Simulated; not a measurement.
**Spin-resolved density of states of CrPdO2 (R-3m)**

Geometry: a structure from the Materials Project; nothing is relaxed.

Functional, mesh and filling: PBE, 10×10×10 k mesh, Fermi–Dirac smearing of 0.05 eV. LAPW is all-electron LAPW. Site moments are integrated in spheres about the atoms.

The run was typed so:

```yaml
crystal:
  lattice:
    - [1.4720562901, 0.8498920953, 6.0193976397]
    - [-1.4720562901, 0.8498920953, 6.0193976397]
    - [0.0, -1.6997841907, 6.0193976397]
  atoms:
    - { symbol: Cr, position: [0.5, 0.5, 0.5], spin: 2.3 }
    - { symbol: Pd, position: [0.0, 0.0, 0.0] }
    - { symbol: O, position: [0.88867409, 0.88867409, 0.88867409] }
    - { symbol: O, position: [0.11132591, 0.11132591, 0.11132591] }
magnetization:
  spin_polarized: true
kpoints:
  mp_grid: { grid: [10, 10, 10] }
scf:
  occupations: { method: fermi_dirac, width: 0.05 }
  lower_state_search: "off"
hamiltonian:
  xc: pbe
  pseudopotentials: { kind: all_electron, lapw: { basis_error: 0.001 } }
output:
  forces: true
  stress: true
  eigenvalues: false
  populations: true
  dos: { projected: true, de: 0.1, e_range: [-8, 5] }
```

Command: `dft run input.yaml --threads 2 --pin off --max-ram 6144MiB --backend cpu --events-out ev --progress --plain --runs-dir out`

**Question.** Give the density of states by spin, smoothed by a Gaussian of 0.15 eV.

**Answer.** 
```json
{"E − E_F (eV)": "-7.00", "majority (states/eV/cell)": "1.16", "minority (states/eV/cell)": "1.56"}
{"E − E_F (eV)": "-6.60", "majority (states/eV/cell)": "1.61", "minority (states/eV/cell)": "1.18"}
{"E − E_F (eV)": "-6.20", "majority (states/eV/cell)": "1.02", "minority (states/eV/cell)": "1.45"}
{"E − E_F (eV)": "-5.80", "majority (states/eV/cell)": "1.99", "minority (states/eV/cell)": "1.40"}
{"E − E_F (eV)": "-5.40", "majority (states/eV/cell)": "1.83", "minority (states/eV/cell)": "1.84"}
{"E − E_F (eV)": "-5.00", "majority (states/eV/cell)": "1.37", "minority (states/eV/cell)": "1.83"}
{"E − E_F (eV)": "-4.60", "majority (states/eV/cell)": "1.94", "minority (states/eV/cell)": "1.99"}
{"E − E_F (eV)": "-4.20", "majority (states/eV/cell)": "1.46", "minority (states/eV/cell)": "1.80"}
{"E − E_F (eV)": "-3.80", "majority (states/eV/cell)": "0.90", "minority (states/eV/cell)": "1.23"}
{"E − E_F (eV)": "-3.40", "majority (states/eV/cell)": "1.36", "minority (states/eV/cell)": "1.47"}
{"E − E_F (eV)": "-3.00", "majority (states/eV/cell)": "0.83", "minority (states/eV/cell)": "0.91"}
{"E − E_F (eV)": "-2.60", "majority (states/eV/cell)": "0.79", "minority (states/eV/cell)": "0.57"}
{"E − E_F (eV)": "-2.20", "majority (states/eV/cell)": "1.77", "minority (states/eV/cell)": "1.41"}
{"E − E_F (eV)": "-1.80", "majority (states/eV/cell)": "2.67", "minority (states/eV/cell)": "2.29"}
{"E − E_F (eV)": "-1.40", "majority (states/eV/cell)": "2.97", "minority (states/eV/cell)": "2.71"}
{"E − E_F (eV)": "-1.00", "majority (states/eV/cell)": "2.29", "minority (states/eV/cell)": "1.33"}
{"E − E_F (eV)": "-0.60", "majority (states/eV/cell)": "3.42", "minority (states/eV/cell)": "0.50"}
{"E − E_F (eV)": "-0.20", "majority (states/eV/cell)": "2.26", "minority (states/eV/cell)": "0.38"}
{"E − E_F (eV)": "0.20", "majority (states/eV/cell)": "0.52", "minority (states/eV/cell)": "0.84"}
{"E − E_F (eV)": "0.60", "majority (states/eV/cell)": "0.79", "minority (states/eV/cell)": "0.19"}
{"E − E_F (eV)": "1.00", "majority (states/eV/cell)": "0.16", "minority (states/eV/cell)": "0.01"}
{"E − E_F (eV)": "1.40", "majority (states/eV/cell)": "0.04", "minority (states/eV/cell)": "0.45"}
{"E − E_F (eV)": "1.80", "majority (states/eV/cell)": "0.51", "minority (states/eV/cell)": "1.88"}
{"E − E_F (eV)": "2.20", "majority (states/eV/cell)": "1.17", "minority (states/eV/cell)": "1.59"}
{"E − E_F (eV)": "2.60", "majority (states/eV/cell)": "2.55", "minority (states/eV/cell)": "3.30"}
{"E − E_F (eV)": "3.00", "majority (states/eV/cell)": "0.78", "minority (states/eV/cell)": "1.16"}
{"E − E_F (eV)": "3.40", "majority (states/eV/cell)": "0.25", "minority (states/eV/cell)": "1.12"}
{"E − E_F (eV)": "3.80", "majority (states/eV/cell)": "0.65", "minority (states/eV/cell)": "2.29"}
{"E − E_F (eV)": "4.20", "majority (states/eV/cell)": "0.83", "minority (states/eV/cell)": "1.57"}
```
Site moments (μB): Cr1 2.57, Pd2 -0.02, O3 0.01, O4 0.01. Cell moment 2.81 μB.

Löwdin populations of d and f shells (filled inner shells left out):

```tsv
shell	up	down
Cr1 3d	3.58	0.87
Pd2 4d	4.54	4.56
```

The runs typed with the search for lower states off end where their start leads. These are results for the start and cell typed. The real compound can order otherwise, in a larger cell, or not at all, since semilocal functionals at zero temperature often overstate magnetism.

Cost: the run behind this (4 atoms in its input) took 2.2 min (wall time) on 2 threads of Arm Neoverse V2, with a peak memory of 1.5 GiB. The host was shared with other jobs. The program was a development build.
